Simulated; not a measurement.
Input of a run:

The input input.yaml:

```yaml
crystal:
  lattice:
    - [-2.0961, 2.0961, 2.055]
    - [2.0961, -2.0961, 2.055]
    - [2.0139, 2.0139, -2.055]
  atoms:
    - { symbol: Th, position: [0.0, 0.0, 0.0] }
hamiltonian:
  xc: pbe
  pseudopotentials: { kind: paw }
kpoints:
  mp_grid: { grid: [9, 9, 9] }
scf:
  occupations: { method: fermi_dirac, width: 0.05 }
output:
  forces: true
  stress: true
  eigenvalues: true
```

Potentials or basis: built-in PAW.

Launch:

```sh
$ dft run input.yaml --threads 2 --pin off --max-ram 5632MiB --backend cpu --events-out ev --progress --plain --runs-dir out
```

**Question.** What does it give for the pressure?

**Answer.** -3.4 GPa.

**Question.** Estimate the band gap on the k mesh.

**Answer.** None (metal or under the smearing width).

Stress tensor (GPa, compression positive):
```
-3.42  0.70  0.00
 0.70 -3.42  0.00
 0.00  0.00 -3.42
```

Caveat: spin-orbit coupling is left out, which moves the levels of the heavy elements.

The PBE single point behind this needed 2.3 s of wall time on 2 threads of Intel Xeon Platinum 8259CL (Skylake/Cascade Lake), with a peak memory of 0.48 GiB. The host was shared, so the time is rough. The program was a development build.
